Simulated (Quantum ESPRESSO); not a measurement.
SnAu (Yuanjiangite) under changes of volume

One of the cells (22.210 Å³/atom); the others are scaled copies at fixed shape and fractional positions:

```xyz
4
Lattice="4.3140 0.0000 0.0000 -2.1570 3.7360 0.0000 0.0000 0.0000 5.5120" Properties=species:S:1:pos:R:3 pbc="T T T"
Au    0.0000    0.0000    2.7560
Au    0.0000    0.0000    0.0000
Sn    2.1570    1.2453    4.1340
Sn    0.0000    2.4907    1.3780
```

```yaml
Program: Quantum ESPRESSO 7.5
Functional: r2SCAN
Potentials_or_basis: SG15 PBE 1.2
Cutoff: 952 eV
Density_cutoff: 3810 eV
k_mesh: 3 × 3 × 2
Occupations: fermi-dirac, width 0.05 eV
Spin: no spin polarisation
```

| volume (Å³/atom) | energy over the lowest point (meV/atom) | pressure (GPa) |
| --- | --- | --- |
| 20.877 | ? | ? |
| 21.321 | 36.48 | 8.0 |
| 21.765 | 17.76 | 5.4 |
| 22.210 | 5.94 | 3.1 |
| 22.654 | 0.28 | 1.0 |
| 23.098 | 0.00 | -0.8 |
| 23.542 | 4.34 | -2.3 |

Q: What does the run at 20.877 Å³/atom give?

A: Energy over the lowest point 63.01 meV/atom; pressure 11.0 GPa.

Worked out: A Birch-Murnaghan fit of order 3 (a polynomial in V^(-2/3)) to the other rows has its minimum at 22.90 Å³/atom with B0 = V·E''(V) = 92 GPa and B' = 5.9 at fixed shape and positions, which overstates the stiffness. It gives 63.17 meV/atom at 20.877 Å³/atom, against the run's 63.01, and -dE/dV = 11.2 GPa, against 11.0.

Energies are extrapolated to zero smearing.

Caveats: all runs use coarse meshes; the potentials were made for another functional, which shifts forces and pressure.

Timing: 7 timed runs behind this (r2SCAN single point; inputs of 4 atoms) needed 40 to 45 s of wall time each (median 43 s), on 2 MPI ranks of Intel Xeon 6975P-C (Granite Rapids). Launch command: `OMP_NUM_THREADS=1 mpirun -n 2 pw.x -in pw.in > pw.out`. The hosts were shared with other jobs.
